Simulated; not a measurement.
A run of the program is set up as follows.

File input:

```
crystal:
  lattice:
    - [1.3976728764, 0.8069468114, 4.7464981863]
    - [-1.3976728764, 0.8069468114, 4.7464981863]
    - [0.0, -1.6138936228, 4.7464981863]
  atoms:
    - { symbol: Pt, position: [0.5, 0.5, 0.5] }
    - { symbol: Ag, position: [0.0, 0.0, 0.0] }
hamiltonian:
  xc:
    exchange: hjs_pbesol
    correlation: pbesol
    exx: { coeff: 0.25, omega: 0.207 }
  pseudopotentials: { kind: paw }
kpoints:
  mp_grid: { grid: [6, 6, 6] }
  band_path:
    path:
      - [[0.0, 0.0, 0.0], [0.5, 0.0, 0.0], [0.5, 0.1859353448, -0.1859353448]]
      - [[0.8140646552, 0.5, 0.1859353448], [0.5, 0.5, 0.5], [0.0, 0.0, 0.0], [0.3429676724, 0.0, -0.3429676724]]
      - [[0.6570323276, 0.3429676724, 0.0], [0.5, 0.5, 0.0], [0.6570323276, 0.6570323276, 0.1859353448], [0.5, 0.5, 0.5]]
      - [[0.5, 0.0, 0.0], [0.8140646552, 0.3429676724, 0.3429676724]]
    npoints: 4
scf:
  occupations: { method: fermi_dirac, width: 0.05 }
  n_extra_bands: 6
output:
  forces: true
  stress: true
  eigenvalues: true
  fatbands: false
```

(1) What does it give for the band gap on the k mesh?

(2) Predict the pressure.

Answers

(1) none (metal or under the smearing width).

(2) -6.0 GPa.

Caveat: the k mesh is coarse (spacing up to 0.44 Å⁻¹), so the values aren't converged, least of all with exact exchange; spin-orbit coupling is left out, which moves the levels of the heavy elements; the PAW data sets come from PBE, with cores solved anew for the run's functional, which leaves a small shift of forces and pressure; the thresholds are loose for stress.

Cost: the HSEsol band structure behind this (2 atoms in its input) needed 59 s of wall time on one NVIDIA H100 GPU, with 2 threads of AMD EPYC 7R13 (Zen 3). The host was shared with other jobs. The program was a development build.
